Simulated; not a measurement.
# InRh: the effect of functional

Crystal: InRh.

```
In Rh
1.0
     3.13076    0.00000    0.00000
     0.00000    3.13076    0.00000
     0.00000    0.00000    3.13076
In Rh
1 1
Cartesian
  1.5654 1.5654 1.5654
  0.0000 0.0000 0.0000
```

The cell isn't the ideal one: volume scaled by 0.94.

Alike in all runs:

```yaml
Program: an electronic-structure code
Task: single point
Potentials_or_basis: all-electron LAPW, scalar-relativistic
Cutoff: 275 eV (chosen from the basis error)
Basis_error_allowed: 0.001 eV/atom
k_mesh: 8 × 8 × 8
Occupations: fermi-dirac, width 0.05 eV
Spin: no spin polarisation
```

| functional | pressure (GPa) |
| --- | --- |
| LDA | 5.8 |
| PBEsol | 11.1 |
| r2SCAN | ? |

What does the run with functional r2SCAN give?

Pressure 14.2 GPa.

Runs at the PBE level aren't shown here.

Run times: 3 timed runs behind this (inputs of 2 atoms) took 11 to 20 s of wall time each, on one thread of Intel Xeon at 2.7 GHz. The hosts were shared, so the times are rough. The program was a development build.
